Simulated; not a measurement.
Runs of the program on CuO (Tenorite). Symmetry: C2/c, No. 15, monoclinic system. Conventional cell: a = 4.684 Å, b = 3.423 Å, c = 5.129 Å, α = 90.00°, β = 99.54°, γ = 90.00°. Cu (site symmetry -1) has 4 O at 1.95 to 1.96 Å as nearest neighbours. O (site symmetry 2) has 4 Cu at 1.95 to 1.96 Å as nearest neighbours.

```tsv
share of exact exchange	gap on the mesh (eV)	pressure (GPa)	largest force (eV/Å)
0.2	none	1.1	(a)
0.1	none	(b)	0.27
0.15	none	2.2	0.27
0.05	none	4.5	0.26
```

Alike in all rows: task single point; level HSE06 form with a typed share of exact exchange; potentials or basis built-in PAW; no spin polarisation; cell as given; k mesh 5 × 5 × 3; cutoff (eV) 420; smearing fermi-dirac 0.05 eV; the mesh is coarse, so values aren't converged.

Task: Fill in the values left out.

Result: (a) 0.28; (b) 3.3.

Caveats: all runs use coarse meshes; the run has no spin polarisation; the PAW data sets come from PBE, with cores solved anew for the run's functional, which leaves a small shift of forces and pressure; the thresholds are loose for stress.

A gap of «none» marks a metal or a gap under the smearing width.

Timing: 4 timed runs behind this (inputs of 4 atoms) took 23 to 28 s of wall time each, on 2 threads of Intel Xeon at 2.7 GHz. Launch command: `dft run input.yaml --threads 2 --pin off --max-ram 5632MiB --backend cpu --events-out ev --progress --plain --runs-dir out`. The hosts were shared, and the program was a development build.
